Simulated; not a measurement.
LaZn3P3 — quadrupolar parameters

The cell is a Materials Project structure (computed, not necessarily an observed phase).

```yaml
crystal:
  lattice:
    - [4.04901, 0.00000, 0.00000]
    - [-2.02451, 3.50655, 0.00000]
    - [0.00000, 0.00000, 20.18381]
  atoms:
    - { symbol: La, position: [0.00000, 0.00000, 0.50000] }
    - { symbol: La, position: [0.00000, 0.00000, 0.00000] }
    - { symbol: Zn, position: [0.66667, 0.33333, 0.25000] }
    - { symbol: Zn, position: [0.33333, 0.66667, 0.75000] }
    - { symbol: Zn, position: [0.66667, 0.33333, 0.63116] }
    - { symbol: Zn, position: [0.33333, 0.66667, 0.36884] }
    - { symbol: Zn, position: [0.33333, 0.66667, 0.13116] }
    - { symbol: Zn, position: [0.66667, 0.33333, 0.86884] }
    - { symbol: P, position: [0.66667, 0.33333, 0.08964] }
    - { symbol: P, position: [0.33333, 0.66667, 0.91036] }
    - { symbol: P, position: [0.33333, 0.66667, 0.58964] }
    - { symbol: P, position: [0.66667, 0.33333, 0.41036] }
    - { symbol: P, position: [0.66667, 0.33333, 0.75000] }
    - { symbol: P, position: [0.33333, 0.66667, 0.25000] }
```

Atoms are numbered from 1 in the order listed; like atoms form one site, named after its first atom.

All values are calculated (DFT, PBE, plane waves and PAW (field gradients read without the response of the frozen cores, which leaves them typically 4 to 6 % off), scalar-relativistic, 420 eV cutoff, Γ-centred 8×8×2 k-points, Fermi–Dirac smearing 0.02 eV), not measured.

Conventions: |V_zz| ≥ |V_yy| ≥ |V_xx|, η = (V_xx − V_yy)/V_zz, C_Q = eQV_zz/h.

¹³⁹La: I = 7/2, Q = 206.0 mb; ⁶⁷Zn: I = 5/2, Q = 122.0 mb. Nuclear quadrupole moments: year-2017 set (Pyykkö).

```json
{"site": "La", "atoms (order as listed)": "1, 2", "first shell": "6 P at 2.96 Å", "V_xx, V_yy, V_zz (10²¹ V/m²)": "-1.76, -1.76, 3.53", "η": "0.00", "C_Q (MHz)": "17.6"}
{"site": "Zn3", "atoms (order as listed)": "3, 4", "first shell": "3 P at 2.34 Å; also 2 P at 3.24 Å", "V_xx, V_yy, V_zz (10²¹ V/m²)": "-6.45, -6.45, 12.90", "η": "0.00", "C_Q (MHz)": "38.1"}
{"site": "Zn5", "atoms (order as listed)": "5, 6, 7, 8", "first shell": "4 P at 2.40–2.48 Å", "V_xx, V_yy, V_zz (10²¹ V/m²)": "0.56, 0.56, -1.11", "η": "0.00", "C_Q (MHz)": "-3.28"}
{"site": "P9", "atoms (order as listed)": "9, 10, 11, 12", "first shell": "3 Zn at 2.48 Å; also 3 La at 2.96 Å, 1 Zn at 3.24 Å", "V_xx, V_yy, V_zz (10²¹ V/m²)": "1.06, 1.06, -2.13", "η": "0.00", "C_Q (MHz)": "–"}
{"site": "P13", "atoms (order as listed)": "13, 14", "first shell": "5 Zn at 2.34–2.40 Å", "V_xx, V_yy, V_zz (10²¹ V/m²)": "-1.47, -1.47, 2.95", "η": "0.00", "C_Q (MHz)": "–"}
```

An axis of threefold or higher order runs through La, Zn3, Zn5, P9 and P13, so V_zz lies along it and η is zero.

P has no stable isotope with a ground-state quadrupole moment in the table, so no C_Q is given.

Without spin–orbit coupling (the program notes it for La) the gradients can shift by some per cent, and by up to a factor of two, as the program warns. With a gap of 0.2 eV on this mesh, the gradients can still move by some per cent as the k-mesh gets denser.

Timing: the run behind this (14 atoms in its input) needed 26 s of wall time on one thread of Intel Xeon 6975P-C (Granite Rapids), with a peak memory of 0.75 GiB. Command: `dft run input.yaml --threads 1 --pin off --max-ram 3072MiB --backend cpu --events-out ev --progress --plain --runs-dir out`. The host was shared, and the program was a development build.
